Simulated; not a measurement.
# Ca2MgN2, one structure, two calculations

Cell: a computed structure from the Materials Project (it need not be an observed phase).

Space group P2_1/c (No. 14); a = 6.3679, b = 8.2399, c = 6.2349 Å, β = 98.28°.

```csv
site,Wyckoff,site symmetry,x,y,z
Ca1,4e,1,0.0757,0.1340,0.6907
Ca5,4e,1,0.6652,0.3656,0.5541
Mg,4e,1,0.3746,0.3889,0.8815
N13,4e,1,0.2717,0.9072,0.5556
N17,4e,1,0.2838,0.3413,0.5446
```

One atom of each set is listed.

First run. The numbers come from a DFT calculation (PBE, plane waves and PAW, scalar-relativistic, 420 eV cutoff, Γ-centred 5×4×5 k-points, Fermi–Dirac smearing 0.02 eV).

```
site  V_zz (10²¹ V/m²)     η
 Ca1             -4.74  0.20
 Ca5             -4.68  0.41
  Mg             -1.58  0.18
 N13              2.03  0.78
 N17              2.32  0.57
```

Second run. The same atoms and settings, except that the functional is r2SCAN and the cutoff is 500 eV.

Question: What does the second run give?

Answer: 

```
site   V_zz     η  change of V_zz
 Ca1  -4.96  0.20           -0.22
 Ca5  -4.83  0.42           -0.15
  Mg  -1.65  0.17           -0.07
 N13   2.14  0.76           +0.11
 N17   2.48  0.56           +0.16
```

The largest change of V_zz is on Ca1, from -4.74 to -4.96. In per cent, |V_zz| changes by +3 to +5 on Ca, +5 on Mg, +5 to +7 on N (all sites that start above 0.5).

Timing: of two timed runs behind this (inputs of 20 atoms), the shorter needed 1.7 min of wall time and the longer 3.4 min, on one thread of Arm Neoverse V2. Launch command: `dft run input.yaml --threads 1 --pin off --max-ram 2560MiB --backend cpu --events-out ev --progress --plain --runs-dir out`. The hosts were shared, and the program was a development build.
